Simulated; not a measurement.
Method: DFT PBE, scalar-relativistic, plane waves, PAW. Settings: cutoff 420 eV, Γ-centred meshes spaced at most about 0.3 Å⁻¹, and about 0.25 Å⁻¹ or finer for metals (2π included), Gaussian smearing. No spin polarisation.

Each guess is relaxed in cell and atoms at zero pressure, on a coarse mesh first where it starts far from rest and then on a converged one. The steps can't lower the symmetry of the start, but it can rise. Energies are static (0 K, no zero-point motion).

Two unrelaxed guesses for SiNi:

A. (collinear spin from parallel moments)

```
CELL_PARAMETERS angstrom
0.00000 2.16996 2.16996
2.16996 0.00000 2.16996
2.16996 2.16996 0.00000
ATOMIC_POSITIONS crystal
Si 0.00000 0.00000 0.00000
Ni 0.50000 0.50000 0.50000
```

B. (collinear spin from parallel moments)

```
CELL_PARAMETERS angstrom
2.46684 0.00000 0.00000
0.00000 2.46684 0.00000
0.00000 0.00000 3.99644
ATOMIC_POSITIONS crystal
Si 0.00000 0.00000 0.00000
Ni 0.50000 0.50000 0.50000
```

**Question.** Do they relax into the same structure? If not, which is lower?

**Answer.** No. B ends lower, by 299 meV/atom. A: Fm-3m at 10.2 Å³/atom → Fm-3m (rock salt type) at 13.3 Å³/atom; B: P4/mmm at 12.2 Å³/atom → P4/mmm (CuAu (L1_0) type) at 11.4 Å³/atom. Counting Si atoms around Ni (those within 1.25 times the shortest such distance or 1.15 times the sum of covalent radii, 1.27 where that leaves under three), the end of A has Ni 6 and the end of B has Ni 8. End of A. Conventional cell: a = 4.740 Å. Around Si lie 6 Ni at 2.37 Å; Ni is surrounded by 6 Si at 2.37 Å. End of B. Conventional cell: a = 2.638 Å, c = 3.273 Å. Si is surrounded by 8 Ni at 2.48 Å and 4 Si at 2.64 Å; around Ni lie 8 Si at 2.48 Å and 4 Ni at 2.64 Å.

Ends held by symmetry can be saddle points. Neither end is the lowest form computed: that has the MnP type, space group Pnma (No. 62), is reached from a measured cell (COD) and lies 224 meV/atom below the better end. A magnetic state wasn't ruled out in cells without spin, among them P4/mmm. Some structure types and database cells were kept out of the candidates from the start, so a known form may be missing.
